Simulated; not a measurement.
# CaMg$_{2}$Bi$_{2}$: the relaxed cell by functional

The starting cell is an entry of the Crystallography Open Database (1977):

```
Ca Mg Bi
1.0
     4.73000    0.00000    0.00000
    -2.36500    4.09630    0.00000
     0.00000    0.00000    7.68000
Ca Mg Bi
1 2 2
Direct
  0.00000 0.00000 0.00000
  0.33333 0.66667 0.62990
  0.66667 0.33333 0.37010
  0.33333 0.66667 0.24220
  0.66667 0.33333 0.75780
```

Atoms and cell were relaxed at zero pressure with plane-wave PAW DFT (one set of PAW datasets, made under PBE, for all functionals; 420 eV; 6×6×4 Γ-centred mesh, fermi-dirac occupations of width 0.020 eV; no spin polarisation, no spin-orbit coupling, no dispersion correction), keeping the symmetry (P-3m1, No. 164).

Problem. Which functional gives the smallest cell, and how wide is the spread?

Solution. The relaxed conventional cells:

| functional | a (Å) | c (Å) | volume (Å³/atom) | formation energy (eV/atom) |
| --- | --- | --- | --- | --- |
| LDA | 4.679 | 7.487 | 28.39 | -0.617 |
| PBEsol | 4.737 | 7.589 | 29.49 | -0.572 |
| PBE | 4.792 | 7.723 | 30.72 | -0.553 |
| the entry | 4.730 | 7.680 | 29.76 | – |

LDA gives the smallest volume and PBE the largest, 8.2 % more, the usual order, since LDA overbinds and PBE's gradient terms loosen the lattice. Against the entry's volume: LDA -4.6 %, PBEsol -0.9 %, PBE +3.2 %; PBEsol comes nearest. The formation energies span 0.06 eV an atom, lowest under LDA.

Caveats: each relaxation keeps the start's symmetry, so a distorted cell may lie lower; computed cells are at 0 K with fixed nuclei, while the entry holds thermal expansion, often some tenths of a per cent in volume and more in soft crystals; no spin-orbit coupling, which moves formation energies of heavy elements; formation energies are at zero smearing against the elements' usual phases under the same functional, gases as free molecules, uncorrected.

Run times: 4 timed runs behind this (inputs of 5 atoms) took 22 to 35 s of wall time each, on 2 threads of Intel Xeon Platinum 8375C (Ice Lake). Launch command: `dft run input.yaml --threads 2 --pin off --max-ram 5632MiB --backend cpu --events-out ev --progress --plain --runs-dir out`. The hosts were shared, so the times are rough. The program was a development build.
